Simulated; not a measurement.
The cell is COD entry 9008656, as deposited and not checked against the literature; nothing was relaxed.

LaAs: DFT, PBE, PAW with the program's default frozen-core files, scalar-relativistic. What sets it apart from a plain run of this crystal: PAW files, cutoff 200 eV.

Command: `dft run input.yaml --threads 1 --pin off --max-ram 2048MiB --backend cpu --events-out ev --progress --plain --runs-dir out` The run took 2.1 s on 1 thread of AMD EPYC 9R45 96-Core Processor (Zen 5), on a shared host, peak memory 0.47 GiB.

```yaml
crystal:
  lattice:
    - [0.0, 3.0625, 3.0625]
    - [3.0625, 0.0, 3.0625]
    - [3.0625, 3.0625, 0.0]
  atoms:
    - { symbol: La, position: [0.0, 0.0, 0.0] }
    - { symbol: As, position: [0.5, 0.5, 0.5] }
kpoints:
  mp_grid: { grid: [12, 12, 12] }
scf:
  occupations: { method: fermi_dirac, width: 0.05 }
hamiltonian:
  xc: pbe
  pseudopotentials: { kind: paw }
output:
  forces: true
  stress: true
  eigenvalues: true
  efg: { contact_densities: true }
basis:
  ecutwfc: 200
```

Output (standing set-up lines are left out):

```
Warning: basis.ecutwfc = 200 eV is below the records' recommended 420 eV, and the density's cutoff is lower with it unless basis.ecutrho_ratio is high enough to keep the records' density cutoff: compare with a run at a higher cutoff
Basis set: ecut = 200 eV, 339 PW (Γ), exchange–correlation on 40×40×40 points (8 copies of the dense FFT grid, shifted against one another)
SCF iter   1: F=—  HF=-11104.736011 eV  |F-HF|=—  |Δ(HF+E_count)|=         —  Δρ=1.47e-2  dr2=6.15e-2  ethr=1.77e-3  ⟨swp⟩=3.0  Hψ=4959  notcnv=0
preconditioner: auto → Kerker (q_TF=auto, 2.391 Å⁻¹)  [metal: Δε(μ)=0.139 eV  Ē_g=11.831 eV  σ=0.050 eV  W_gap=0.47  n_scr=14 (ndim 8)  ℏωp=18.3 eV  f_vac=0.000  D(μ)=0.16/eV (n_scr^D=0)]
SCF iter   2: F=—  HF=-11103.824263 eV  |F-HF|=—  |Δ(HF+E_count)|=   9.12e-1  Δρ=8.94e-3  dr2=6.86e-2  ethr=2.36e-4  ⟨swp⟩=2.0  Hψ=3024  notcnv=0
SCF iter   3: F=—  HF=-11103.725597 eV  |F-HF|=—  |Δ(HF+E_count)|=   9.87e-2  Δρ=4.21e-3  dr2=1.42e-2  ethr=2.36e-4  ⟨swp⟩=2.3  Hψ=2522  notcnv=0
SCF iter   4: F=—  HF=-11103.718752 eV  |F-HF|=—  |Δ(HF+E_count)|=   6.84e-3  Δρ=1.15e-3  dr2=4.14e-4  ethr=5.48e-5  ⟨swp⟩=2.0  Hψ=1747  notcnv=0
SCF iter   5: F=—  HF=-11103.718483 eV  |F-HF|=—  |Δ(HF+E_count)|=   2.69e-4  Δρ=1.07e-4  dr2=6.93e-6  ethr=1.59e-6  ⟨swp⟩=2.0  Hψ=2171  notcnv=0
SCF iter   6: F=—  HF=-11103.718404 eV  |F-HF|=—  |Δ(HF+E_count)|=   7.96e-5  Δρ=3.51e-5  dr2=1.14e-6  ethr=2.67e-8  ⟨swp⟩=2.2  Hψ=1507  notcnv=0
SCF iter   7: F=—  HF=-11103.718404 eV  |F-HF|=—  |Δ(HF+E_count)|=   3.56e-7  Δρ=1.09e-5  dr2=1.07e-7  ethr=4.39e-9  ⟨swp⟩=2.2  Hψ=1461  notcnv=0
SCF iter   8: F=-11103.718404 eV  HF=-11103.718404 eV  |F-HF|=2.38e-10  |Δ(HF+E_count)|=   3.55e-8  Δρ=1.95e-6  dr2=3.58e-9  ethr=3.85e-10  ⟨swp⟩=4.3  Hψ=3950  notcnv=0
the search or the solves at the SCF's close seem to have found levels that the self-consistency loop had missed (the run counts 3). By its estimate they hold under 1e-12 electrons; where the run keeps them, the occupations were computed again with them
SCF 1 converged in 8 iterations: F = -11103.718404 eV  dr2 = 3.58e-9
  greatest PAW one-centre occupation: 1.008 electrons in one spin orbital (limit 2), on the La atom at site 0 (counted from 0), in its partial waves of l = 0
SCF converged after 8 iterations
Free energy (F): -11103.718404 eV
Harris-Foulkes:  -11103.718404 eV  (|F-HF|=2.38e-10)
Internal energy: -11103.717049 eV  (E = F + TS)
E sigma→0 (E₀):  -11103.717726 eV
Entropy (-TS):   -0.001355 eV (-0.678 meV/atom)
Fermi energy:    10.228431 eV
--- Per-component energies (eV) ---
  E_band       = -300.999279
  E_kinetic    = 300.190445
  E_local      = -2222.870563  (includes V_loc(G=0)·N_el)
  E_nonlocal   = -536.982205
  E_hartree    = 1153.023483
  E_xc         = -220.514827
  E_vxc        = -229.223495  (∫ρ·V_xc dr)
  E_paw        = -7289.105843  (= ΣΔE_a)
  E_vpaw       = 81.841191  (= ΣTr[D̂ρ^β])
  E_aug_tail   = -0.001410  (compensation charges beyond the density's cutoff)
  E_ewald      = -2287.456129
  E_smearing   = -0.001355  (= −TS)
  E_closure    = 0.000000  (closes the sum)
  Σ components = -11103.718404   (vs F -11103.718404, Δ=0.00e0)
--- Forces (eV/Å), atoms counted from 1 ---
  atom   1  La    -0.00000000    -0.00000000    -0.00000000
  atom   2  As     0.00000000    -0.00000000     0.00000000
  max |Σ_I F_I| component: 2.96e-30 eV/Å
--- Stress (GPa, compression-positive) ---
        1.767504      -0.000000      -0.000000
       -0.000000       1.767504       0.000000
       -0.000000       0.000000       1.767504
  P = ⅓ Tr σ = 1.7675 GPa (17.675 kbar)
--- PAW observables at the nuclei: V_zz in 10²¹ V/m², potentials from the cell's mean, atoms counted from 1 ---
  atom   1  La V_zz =    -0.000000   η = 0.0000   by run symmetry: forbidden
            electrostatic potential = -9875.401208 V   contact ρ = 2247078.226584 e/Å³
  atom   2  As V_zz =    +0.000000   η = 0.0000   by run symmetry: forbidden
            electrostatic potential = -4508.205550 V   contact ρ = 235511.772972 e/Å³
--- Band table (eV; the first three rows and the last of 72) ---
  k-point 0: bands = ["-27.4077", "-27.4077", "-27.4077", "-27.3483", "-27.3483", "-22.0707", "-5.5987", "-5.5987", "-5.5987", "0.1184", "10.4252", "10.4252", "10.4252", "11.7394", "11.7394", "11.7394", "12.6661"]
  k-point 1: bands = ["-27.5090", "-27.5090", "-27.4351", "-27.4351", "-27.4348", "-22.0852", "-5.6612", "-5.6087", "-5.6087", "0.1949", "9.9442", "10.0874", "10.0874", "11.8411", "11.8545", "11.8545", "12.9929"]
  k-point 2: bands = ["-27.5911", "-27.5911", "-27.4743", "-27.4720", "-27.4720", "-22.0917", "-5.7932", "-5.6200", "-5.6200", "0.4241", "9.0774", "9.5462", "9.5462", "11.9394", "12.1403", "12.1403", "13.5456"]
  k-point 71: bands = ["-27.6314", "-27.6256", "-27.6256", "-27.6218", "-27.6004", "-22.0640", "-5.9242", "-5.9242", "-5.8506", "0.7938", "8.3361", "8.9382", "8.9382", "12.5639", "12.5639", "13.7711", "13.7711"]
```
